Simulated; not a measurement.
## Calculated quadrupolar parameters for HgHOF

The cell is a computed structure from the Materials Project (it need not be an observed phase).

```
Hg H O F
1.0
     5.01320    0.00000    0.00000
     0.00000    6.21756    0.00000
     0.00000    0.00000    7.02210
Hg H O F
4 4 4 4
Direct
  0.25103 0.50021 0.12422
  0.75103 0.99979 0.87578
  0.74897 0.00020 0.37578
  0.24897 0.49979 0.62422
  0.64289 0.50422 0.37568
  0.14289 0.99578 0.62431
  0.35711 0.00422 0.12431
  0.85711 0.49578 0.87569
  0.46720 0.59075 0.37497
  0.03279 0.40925 0.87497
  0.53280 0.09075 0.12503
  0.96720 0.90925 0.62503
  0.40214 0.10833 0.62482
  0.59786 0.60833 0.87518
  0.90214 0.39167 0.37518
  0.09786 0.89167 0.12482
```

Atom numbers follow the list; atoms alike are taken as one site, whose name carries the number of the first.

Computed with an electronic-structure code: DFT, PBE, plane waves and PAW, scalar-relativistic, 420 eV cutoff, Γ-centred 5×4×4 k-points, Fermi–Dirac smearing 0.02 eV.

V_zz is the principal component of the electric field gradient with the largest magnitude, η = (V_xx − V_yy)/V_zz and C_Q = eQV_zz/h. Directions are in the Cartesian axes of the cell vectors above, for the atom listed; none is given where the gradient is under 0.02 or η is above 0.95.

**Question.** What field gradients does the calculation give at each kind of site?

**Answer.** 

```json
{"site": "Hg", "first atom": "1", "first shell": "2 O at 2.14 Å, angle 180°; also 3 F at 2.55–2.57 Å, 1 O at 2.91 Å", "V_zz (10²¹ V/m²)": "-32.7", "η": "0.32", "direction of V_zz (x, y, z)": "0.49 0.24 0.84"}
{"site": "H", "first atom": "5", "first shell": "1 O at 1.03 Å; also 1 F at 1.48 Å", "V_zz (10²¹ V/m²)": "2.03", "η": "0.07", "direction of V_zz (x, y, z)": "0.85 -0.53 0.01"}
{"site": "O", "first atom": "9", "first shell": "1 H at 1.03 Å, 2 Hg at 2.14 Å; also 1 Hg at 2.91 Å", "V_zz (10²¹ V/m²)": "-7.98", "η": "0.06", "direction of V_zz (x, y, z)": "0.14 0.99 -0.02"}
{"site": "F", "first atom": "13", "first shell": "3 Hg at 2.55–2.57 Å; also 1 H at 1.48 Å", "V_zz (10²¹ V/m²)": "2.48", "η": "0.72", "direction of V_zz (x, y, z)": "1.00 0.04 0.03"}
```

At Hg V_zz points along the line of its two bonds (within 3°). At H V_zz points along its bond to O (within 1°). 

Spin–orbit coupling is left out, which by the program's warning shifts gradients at and beside Hg by some per cent, and by up to a factor of two.

Cost: the run behind this (16 atoms in its input) took 32 s of wall time on one thread of Intel Xeon Platinum 8488C (Sapphire Rapids). Command: `dft run input.yaml --threads 1 --pin off --max-ram 2560MiB --backend cpu --events-out ev --progress --plain --runs-dir out`. The host was shared with other jobs. The program was a development build.
